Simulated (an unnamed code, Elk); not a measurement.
**Zn: a sweep of one setting**

```xyz
2
Lattice="2.6648 0.0000 0.0000 -1.3324 2.3078 0.0000 0.0000 0.0000 4.9467" Properties=species:S:1:pos:R:3 pbc="T T T"
Zn    0.0000    1.5385    1.2367
Zn    1.3324    0.7693    3.7100
```

Atom numbers follow the list: Zn1, Zn2.

The cell is COD entry 9008522, as deposited and not checked against the literature; nothing was relaxed.

Sphere radii of the base run: Zn 2.32 bohr.

Theory: Elk 11.2.3 with local patches, DFT, PBE, all-electron APW+lo, Dirac cores, scalar-relativistic bands.

Settings: a Γ-centred 12×12×6 k mesh, Fermi–Dirac smearing of 0.0816 eV, R·Kmax = 8 on the mean sphere radius, lmax = 10, no spin polarisation; the unnamed code's LAPW agrees with Elk's plain run of this crystal in finding no gap (where the two part, Elk's levels and gaps are left out). One setting is then changed at a time.

```json
{"core and inner sphere": "as above (base)", "free energy less the base's (meV/atom)": "0.0", "Vzz Zn1 (10²¹ V/m²)": "3.11", "Zn1 1s below the Fermi level (eV)": "9520.87", "charge in the sphere of Zn1 (e)": "28.767", "loops": "17", "basis size at Γ": "181"}
{"core and inner sphere": "lmaxi = 2", "free energy less the base's (meV/atom)": "0.0", "Vzz Zn1 (10²¹ V/m²)": "3.11", "Zn1 1s below the Fermi level (eV)": "9520.87", "charge in the sphere of Zn1 (e)": "28.767", "loops": "17", "basis size at Γ": "181"}
{"core and inner sphere": "Zn 3p moved into the core", "free energy less the base's (meV/atom)": "-217", "Vzz Zn1 (10²¹ V/m²)": "3.20", "Zn1 1s below the Fermi level (eV)": "9520.59", "charge in the sphere of Zn1 (e)": "28.768", "loops": "17", "basis size at Γ": "175"}
```

Wall-clock with 2 atoms in the input: unnamed code, 33 s, on one thread of Arm Neoverse N1 (where recorded). Some hosts were shared with other jobs. The unnamed code was a development build.
